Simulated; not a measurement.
# Defect calculation, host Ga$_{2}$O$_{3}$

Theory: DFT PBE, scalar-relativistic, plane waves, PAW. (420 eV cutoff, 2×2×2 k-mesh, shifted by half a step, Gaussian smearing of 0.01 eV, collinear spin in charge 0 alone)

Host crystal, relaxed:

```
Ga O
1.0
     2.52881    1.46001    4.54087
    -2.52881    1.46001    4.54087
     0.00000   -2.92002    4.54087
Ga O
4 6
Direct
  0.85584 0.85584 0.85584
  0.64416 0.64416 0.64416
  0.14416 0.14416 0.14416
  0.35584 0.35584 0.35584
  0.75000 0.44687 0.05313
  0.44687 0.05313 0.75000
  0.05313 0.75000 0.44687
  0.25000 0.55313 0.94687
  0.94687 0.25000 0.55313
  0.55313 0.94687 0.25000
```

Supercell of 40 atoms, rows in host cell vectors: -1 1 1; 1 -1 1; 1 1 -1. Atoms relax at the host's cell from a start displaced at random by 0.05 Å near the defect, so other minima may exist. The cell is small, so energies carry finite-size errors of tenths of an eV. The host's Kohn–Sham gap is 2.40 eV. Atoms are taken from and returned to the elements' standard states. Charged cells are corrected for image charges with the computed static dielectric tensor (mean 16.4) and aligned with the host's potential at far atoms (alignment terms reach 0.04 eV; the program doubts the alignment in some charges, where it is up to 0.04 eV). No band-filling term is added, and the Fermi level counts from the host's valence band top.

The defect is a foreign atom on an O site at (0.750, 0.447, 0.053) of the host cell.

| charge | E_f at the valence band top (eV) | over the neutral state (eV) | moment (μB) | largest move (Å) | atoms near the site |
| --- | --- | --- | --- | --- | --- |
| +1 | 4.46 | -0.41 | 0.00 | 0.95 | 1 O at 1.61 Å, 1 Ga at 1.94 Å, 1 Ga at 2.02 Å |
| 0 | 4.87 | 0.00 | 1.00 | 0.07 | 2 Ga at 1.95 Å, 1 Ga at 2.14 Å, 1 Ga at 2.15 Å, 2 O at 2.73 Å |
| -1 | 5.91 | 1.04 | 0.00 | 0.09 | 2 Ga at 1.91 Å, 2 Ga at 1.99 Å, 2 O at 2.67 Å, 2 O at 2.79 Å |

Among the charges computed the stable one is +1 at the valence band top, changing to 0 at 0.41 eV, changing to -1 at 1.04 eV.

Problem. Which element is it? Judge by the nearest distance in charge 0 and covalent radii.
A. Cs
B. Cr
C. N
D. Br
E. Sr

Solution. C. The nearest neighbour is Ga at 1.95 Å, and the summed covalent radii with Ga are 2.42 Å for Br, 2.61 Å for Cr, 3.66 Å for Cs, 1.93 Å for N, 3.17 Å for Sr, so N fits best. Bonds can miss such sums by a tenth of an ångström or more.

This form isn't the usual stable structure of the compound.

Run times: 7 of the runs behind this (inputs of 2 to 40 atoms) took 3.1 s to 3.2 min of wall time each (median 39 s), on 1 to 4 threads of Arm Neoverse V2 or Intel Xeon Platinum 8124M (Skylake/Cascade Lake), where recorded. Of these: PBE single point, 3.1 s on 4 threads; PBE relaxation (3 runs), 63 s to 3.2 min each on 4 threads. Launch command of the longest: `dft run input.yaml --threads 4 --pin off --max-ram 10240MiB --backend cpu --events-out ev --progress --plain --runs-dir out`. This isn't a like-for-like benchmark. Some machines were shared with other jobs. The program was a development build.
